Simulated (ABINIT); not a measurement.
The system is SiO2.

```xyz
9
Lattice="4.9166 0.0000 0.0000 -2.4583 4.2579 0.0000 0.0000 0.0000 5.4316" Properties=species:S:1:pos:R:3 pbc="T T T"
Si    2.3049    0.0000    3.6211
Si    1.3058    2.2618    0.0000
Si   -1.1524    1.9961    1.8105
O     3.2409    0.6154    2.4561
O     2.7632    2.4989    0.6455
O     1.3708    1.1435    4.2666
O     0.3049    1.7589    1.1650
O     0.7826    3.6424    4.7861
O    -1.0875    3.1144    2.9756
```

The cell comes from a database or a generator and needn't be the stable form of this composition.

Base run:

```yaml
Program: ABINIT 10.8.3 (patched build)
Functional: PBE
Potentials_or_basis: JTH PAW PBE v2.0
Cutoff: 626 eV
k_mesh: 6 × 6 × 5
Occupations: fermi-dirac, width 0.05 eV
Spin: no spin polarisation
```

Its results: band gap on the k mesh 5.93 eV, indirect (least direct gap 6.23 eV); pressure 3.6 GPa; largest force 0.144 eV/Å.

Task: The run is repeated on the same cell with these changes: functional from PBE to LDA; potentials or basis from JTH PAW PBE v2.0 to JTH PAW LDA v2.0. What comes out?

Result: Band gap on the k mesh 5.68 eV, indirect (least direct gap 6.00 eV); pressure -3.2 GPa; largest force 0.153 eV/Å.

Caveats: an odd mesh through Γ misses points on the zone boundary, where band edges often lie (some runs).

Not every run made on this cell is shown here.

Wall time of the runs with 9 atoms in the input: PBE single point, 2.9 min on one thread of Intel Xeon Platinum 8488C (Sapphire Rapids); LDA band structure, 8.4 min on one thread of Arm Neoverse V1. Launch command: `abinit run.abi > log 2>&1`. Each time covers all that its run computed. The hosts were shared with other jobs.
